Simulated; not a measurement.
# Structures of Si$_{3}$Mo$_{5}$: which is lowest?

Plane-wave DFT with scalar-relativistic PAW potentials, cutoff 420 eV, Γ-centred meshes chosen by cell and gap, Gaussian smearing with energies taken to zero width. Every cell was relaxed (cell and atoms) in a run of its own, within the symmetry of its start. Functional: PBE.

Relaxed structures (starts from databases or built by putting these elements on another compound's sites):
A. I4/mcm, 16 atoms in the computed cell, a = 9.682 Å, c = 4.919 Å; sites (symmetry × multiplicity) Si 422 × 4 + m.2m × 8, Mo -42m × 4 + m.. × 16; start: database
B. P6_3/mcm, 16 atoms in the computed cell, a = 7.298 Å, c = 5.064 Å; sites (symmetry × multiplicity) Si m2m × 6, Mo 3.2 × 4 + m2m × 6; start: database

Question: Rank them by energy. Could pressure change the order?

Answer:
| structure | group | E − E(lowest) (meV/atom) | V (Å³/atom) | gap on mesh (eV) |
| --- | --- | --- | --- | --- |
| A | I4/mcm | 0.0 | 14.41 | 0.00 |
| B | P6_3/mcm | 91 | 14.60 | 0.00 |

A is lowest, 91 meV/atom under B. The lowest is also the densest of these, so pressure wouldn't bring one of the others in at first order. Other structures may lie lower than all of these, and vibrations aren't counted.

Run times: of two timed runs behind this (PBE cell relaxation; inputs of 16 atoms), the shorter took 2 min of wall time and the longer 3.6 min, on 1 to 4 threads of Intel Xeon 6975P-C (Granite Rapids) or Intel Xeon at 2.7 GHz. The hosts were shared with other jobs. The program was a development build.
